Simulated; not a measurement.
Start of a relaxation, CO put at a top Mo site (MoS2, R3m (No. 160), (1 0 1) face):

```yaml
crystal:
  lattice:
    - [3.14312, 0.00000, 0.00000]
    - [-1.57156, 6.34847, 0.00000]
    - [0.00000, 0.00000, 26.65892]
  atoms:
    - { symbol: S, position: [0.14191, 0.28382, 0.31884] }
    - { symbol: S, position: [0.89899, 0.79798, 0.33555] }
    - { symbol: Mo, position: [0.53064, 0.06129, 0.36088] }
    - { symbol: S, position: [0.67255, 0.34510, 0.41990] }
    - { symbol: S, position: [0.42963, 0.85926, 0.43661] }
    - { symbol: Mo, position: [0.06145, 0.12298, 0.46278] }
    - { symbol: S, position: [0.20595, 0.41215, 0.52272] }
    - { symbol: S, position: [0.95910, 0.91835, 0.53977] }
    - { symbol: Mo, position: [0.59096, 0.18212, 0.55863] }
    - { symbol: C, position: [0.59096, 0.18212, 0.64716] }
    - { symbol: O, position: [0.59096, 0.18212, 0.69029] }
```

Method: DFT PBEsol, scalar-relativistic, plane waves, PAW. Cutoff 420 eV; k points 9×4×1 on the computed 11-atom cell (Γ-centred); Gaussian smearing, width 0.05 eV; no spin polarisation. A dipole correction removes the field between periodic images along c.

Atoms 1, 2, 3, 4, 5 (counted from 1) are held. The cell is fixed. Force threshold 0.03 eV/Å.

| step | E − E_final (eV) | largest force (eV/Å) |
| --- | --- | --- |
| 1 | 0.638 | 3.329 |
| 2 | 0.130 | 0.926 |
| 3 | 0.069 | 0.414 |
| 4 | 0.038 | 0.252 |
| 5 | 0.023 | 0.468 |
| 6 | 0.010 | 0.127 |
| 7 | 0.004 | 0.275 |
| 8 | 0.002 | 0.439 |
| 9 | 0.000 | 0.162 |
| 10 | 0.000 | 0.025 |
| 11 | 0.000 | 0.024 |

(1) What is the final structure?

The end is the local minimum or symmetric point that this start leads to. The slab is only 6.5 Å thick, so the energy isn't converged with thickness.

Spin polarisation was left out, and a magnetic state may lie lower.

## Answers

(1)
```yaml
crystal:
  lattice:
    - [3.14312, 0.00000, 0.00000]
    - [-1.57156, 6.34847, 0.00000]
    - [0.00000, 0.00000, 26.65892]
  atoms:
    - { symbol: S, position: [0.14191, 0.28382, 0.31884] }
    - { symbol: S, position: [0.89899, 0.79798, 0.33555] }
    - { symbol: Mo, position: [0.53064, 0.06129, 0.36088] }
    - { symbol: S, position: [0.67255, 0.34510, 0.41990] }
    - { symbol: S, position: [0.42963, 0.85926, 0.43661] }
    - { symbol: Mo, position: [0.06156, 0.12309, 0.46228] }
    - { symbol: S, position: [0.20065, 0.40168, 0.52447] }
    - { symbol: S, position: [0.95737, 0.91516, 0.53803] }
    - { symbol: Mo, position: [0.58762, 0.17568, 0.56290] }
    - { symbol: C, position: [0.53650, 0.07353, 0.63434] }
    - { symbol: O, position: [0.50607, 0.01264, 0.67508] }
```

Cost: 1 run of about 5.8 core-minutes, on Intel Xeon 6975P-C (Granite Rapids) (shared hosts).